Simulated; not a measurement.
Input and command of a plane-wave DFT calculation:

```yaml
crystal:
  lattice:
    - [5.7606628207, 0.0, 0.0]
    - [0.0, 5.7606628207, 0.0]
    - [0.0, 0.0, 25.760105617]
  atoms:
    - { symbol: Ag, position: [0.25, 0.25, 0.3299675912] }
    - { symbol: Ag, position: [0.25, 0.75, 0.3299675912] }
    - { symbol: Ag, position: [0.75, 0.25, 0.3299675912] }
    - { symbol: Ag, position: [0.75, 0.75, 0.3299675912] }
    - { symbol: Ag, position: [0.5, 0.5, 0.4090317807] }
    - { symbol: Ag, position: [0.5, 0.0, 0.4090317807] }
    - { symbol: Ag, position: [0.0, 0.5, 0.4090317807] }
    - { symbol: Ag, position: [0.0, 0.0, 0.4090317807] }
    - { symbol: Ag, position: [0.75, 0.75, 0.4889796976] }
    - { symbol: Ag, position: [0.75, 0.25, 0.4889796976] }
    - { symbol: Ag, position: [0.25, 0.75, 0.4889796976] }
    - { symbol: Ag, position: [0.25, 0.25, 0.4889796976] }
    - { symbol: Ag, position: [0.0, 0.0, 0.5681853168] }
    - { symbol: Ag, position: [0.0, 0.5, 0.5681853168] }
    - { symbol: Ag, position: [0.5, 0.0, 0.5681853168] }
    - { symbol: Ag, position: [0.5, 0.5, 0.5681853168] }
    - { symbol: O, position: [0.0, 0.0, 0.6543650877] }
    - { symbol: O, position: [0.1466193903, -0.1082836998, 0.6795979035] }
basis:
  ecutwfc: 420
kpoints:
  mp_grid: { grid: [5, 5, 1] }
hamiltonian:
  xc: pbe
  dispersion: d3bj
scf:
  occupations: { method: gaussian, width: 0.1 }
output:
  forces: true
  eigenvalues: true
relax:
  adjacent_minimum: "off"
  f_tol: 0.03
  max_steps: 70
  constraints: [{ sites: [0, 1, 2, 3, 4, 5, 6, 7] }]
efield:
  axis: 3
  dipole_correction: true
  ramp_width: 0.04
```

```bash
dft run input.yaml --threads 4 --pin off --max-ram 10240MiB --backend cpu --events-out ev --progress --plain --runs-dir out
```

Processor: Intel(R) Xeon(R) Platinum 8375C CPU @ 2.90GHz (Ice Lake), 4 threads, on a host shared with other jobs.

Question: Estimate time, memory and problem size.

Answer: About 21 min on 4 threads of Intel(R) Xeon(R) Platinum 8375C CPU @ 2.90GHz (Ice Lake) (shared host), peak memory 3.8 GiB. It solves 190 bands at 13 k points (the mesh reduced by symmetry) with about 16787 plane waves, in 166 SCF iterations over 17 ionic steps.
